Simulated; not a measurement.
# SrCo2P2: the effect of fixed moment

Crystal: SrCo2P2.

```
CELL_PARAMETERS angstrom
-1.89700 1.89700 5.80500
1.89700 -1.89700 5.80500
1.89700 1.89700 -5.80500
ATOMIC_POSITIONS crystal
Sr 0.00000 0.00000 0.00000
Co 0.25000 0.75000 0.50000
Co 0.75000 0.25000 0.50000
P 0.64750 0.64750 0.00000
P 0.35250 0.35250 0.00000
```

Alike in all runs:

- Program: an electronic-structure code
- Task: single point
- Functional: PBEsol
- Potentials or basis: built-in PAW
- Cutoff: 420 eV (not typed: the program's choice for these potentials)
- k mesh: 8 × 8 × 8
- Occupations: fermi-dirac, width 0.05 eV

| fixed moment | spin | starting moments | energy over the lowest run (meV/atom) | pressure (GPa) | largest force (eV/Å) |
| --- | --- | --- | --- | --- | --- |
| 0 | collinear spin, program default start | - | 6.3 | -7.2 | 0.71 |
| 1 | collinear spin, ferromagnetic start | [0.0, 0.5, 0.5, 0.0, 0.0] μB | 0.0 | -6.8 | 0.90 |
| 2 | collinear spin, ferromagnetic start | [0.0, 1.0, 1.0, 0.0, 0.0] μB | 34.7 | -5.5 | 0.91 |
| 3 | collinear spin, ferromagnetic start | [0.0, 1.5, 1.5, 0.0, 0.0] μB | ? | ? | ? |
| 4 | collinear spin, ferromagnetic start | [0.0, 2.0, 2.0, 0.0, 0.0] μB | 216.3 | -1.0 | 0.11 |
| 5 | collinear spin, ferromagnetic start | [0.0, 2.5, 2.5, 0.0, 0.0] μB | 366.1 | 2.3 | 0.72 |
| 6 | collinear spin, ferromagnetic start | [0.0, 3.0, 3.0, 0.0, 0.0] μB | 584.3 | 6.3 | 1.35 |
| 8 | collinear spin, ferromagnetic start | [0.0, 4.0, 4.0, 0.0, 0.0] μB | 1380.5 | 13.7 | 1.91 |

Problem. What does the run with fixed moment 3 give?

Solution. Energy over the lowest run 109.3 meV/atom; pressure -3.6 GPa; largest force 0.49 eV/Å.

Worked out: A parabola through the other rows of the energy over the lowest run, of slope 100 meV/atom per unit of fixed moment there, gives 59.9 meV/atom, against the run's 109.3. A parabola through the other rows of the pressure, of slope 2.2 GPa per unit of fixed moment there, gives -3.2 GPa, against the run's -3.6. The largest force follows no smooth curve through the other rows.

Caveats: the total moment is fixed, so each spin has its own Fermi level; the PAW data sets come from PBE, with cores solved anew for the run's functional, which leaves a small shift of forces and pressure; the thresholds are loose for stress; forces of over 1 eV/Å show positions far from the minimum, so gaps and moduli don't describe the material at rest (some runs).

Timing: 8 timed runs behind this (PBEsol single point; inputs of 5 atoms) took 20 to 36 s of wall time each (median 27 s), on one thread of Intel Xeon at 2.3 GHz. Launch command: `dft run input.yaml --threads 1 --pin off --max-ram 3584MiB --backend cpu --events-out ev --progress --plain --runs-dir out`. The hosts were shared with other jobs. The program was a development build.
